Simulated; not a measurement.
## LiB (P6_3/mmc), clamped-ion strain scan

Computed with DFT PBEsol, scalar-relativistic, plane waves, PAW. The runs took a 420 eV cutoff, a Γ-centred 12×12×16 mesh and Gaussian smearing (0.15 eV). No spin polarisation. Energies are free energies at this smearing, counted from the undisturbed cell; pressure is positive in compression.

The starting cell (relaxed at this level; it needn't be the usual structure):

```xyz
4
Lattice="3.9863 0.0000 0.0000 -1.9931 3.4522 0.0000 0.0000 0.0000 3.1070" Properties=species:S:1:pos:R:3 pbc="T T T"
Li    0.0000    2.3015    0.7767
Li    1.9931    1.1507    2.3302
B     0.0000    0.0000    0.7767
B     0.0000    0.0000    2.3302
```

The cell is strained by ε times the Voigt pattern (0, 0, 1, 0, 0, 0) (xx, yy, zz, yz, xz, xy; engineering shear) with fractional coordinates fixed. The cell is metallic on the mesh throughout.

```tsv
ε	ΔE (meV/atom)
-0.0400	33.0
-0.0300	18.1
-0.0200	7.8
-0.0100	1.9
0.0000	0.0
0.0100	1.9
0.0200	7.3
0.0300	16.1
0.0350	21.6
0.0400	27.9
```

(1) Predict the stress summed along the pattern (GPa, tension positive) at each point.

Answers

(1)
```csv
ε,"stress summed along the pattern (GPa, tension positive)"
-0.0400,-25.96
-0.0300,-18.80
-0.0200,-12.08
-0.0100,-5.80
0.0000,0.07
0.0100,5.56
0.0200,10.68
0.0300,15.46
0.0350,17.73
0.0400,19.91
```

Cost: 10 runs of about 0.75 core-minutes in all, on Arm Neoverse V1 (shared hosts).